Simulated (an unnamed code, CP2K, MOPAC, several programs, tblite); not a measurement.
Many methods on one cell: CaCl2 (Pnnm)

CaCl2 (started from an entry of an open crystallographic database), relaxed with r2SCAN in the unnamed code, was computed with several methods. The symmetry is Pnnm (No. 58, orthorhombic); conventional cell a = 6.247 Å, b = 6.492 Å, c = 4.153 Å, 28.07 Å³ an atom. Ca has 6 Cl at 2.74–2.75 Å; Cl has 3 Ca at 2.74–2.75 Å. (Simulation; spin polarisation is off.)

```yaml
crystal:
  lattice:
    - [6.24700, 0.00000, 0.00000]
    - [0.00000, 6.49208, 0.00000]
    - [0.00000, 0.00000, 4.15322]
  atoms:
    - { symbol: Ca, position: [0.00000, 0.00000, 0.00000] }
    - { symbol: Ca, position: [0.50000, 0.50000, 0.50000] }
    - { symbol: Cl, position: [0.27218, 0.33246, 0.00000] }
    - { symbol: Cl, position: [0.72782, 0.66754, 0.00000] }
    - { symbol: Cl, position: [0.77218, 0.16754, 0.50000] }
    - { symbol: Cl, position: [0.22782, 0.83246, 0.50000] }
```

Gaps and times are for a single point on this cell; volume and bulk modulus come from each method's own relaxation or energy curve at fixed shape, which is too stiff where a cell has free coordinates or axes. Times are rough, from shared hosts (Arm Neoverse V2), and each method has its own mesh and cell size. A double dagger marks a value from a curve with shape and coordinates held. PM6 (MOPAC), PM7 (MOPAC), GFN1-xTB (tblite), GFN2-xTB (tblite) treat a cluster of cells at its zone centre, which samples few k points: where these miss a band edge, the gap comes out too large for that reason alone. Gaps from k meshes are read at a limited set of points (mesh, symmetry points, PBE's band edges), so each method's own least gap may be somewhat smaller. xTB and the PM methods were fitted mostly to molecules, and can miss a solid's gap by electronvolts. Minimal bases can be far off for gaps. d marks a direct gap, i an indirect one (no mark: not told apart), a dash a value that wasn't computed or didn't pass its checks.

| method | kind | gap (eV) | own volume (Å³/atom) | bulk modulus (GPa) | atoms computed | processor time |
| --- | --- | --- | --- | --- | --- | --- |
| light PBE (260 eV, its own mesh) | light plane-wave | 5.45 d | – | – | 6 | 2.1 s |
| GFN1-xTB (tblite) | tight binding | 2.40 | – | – | 48 | – |
| GFN2-xTB (tblite) | tight binding | 3.62 | – | – | 48 | – |
| PM7 (MOPAC) | semi-empirical | 6.35 | – | – | 48 | – |
| PM6 (MOPAC) | semi-empirical | 8.61 | – | – | 48 | – |
| PBE/SZV (CP2K) | small basis | 4.35 d | – | – | 6 | – |
| PBE | semilocal | 5.44 d | 29.13 | 33‡ | 6 | 13 s |
| PBE/DZVP (CP2K) | small basis | 5.37 d | 29.03‡ | 33‡ | 6 | – |
| r2SCAN | semilocal | 6.02 d | 28.07 | 37‡ | 6 | 27 s |

Against r2SCAN (6.02 eV) the nearest gap at the points sampled is that of PM7 (MOPAC) (+0.33 eV) and the farthest that of GFN1-xTB (tblite) (-3.62 eV). r2SCAN is only a yardstick of convenience: semilocal gaps usually lie below measured ones, which GLLB-SC and hybrids aim to mend.

Volumes against r2SCAN's: PBE +3.8 %.

Runs without a result: GLLB-SC (GPAW) (single point).
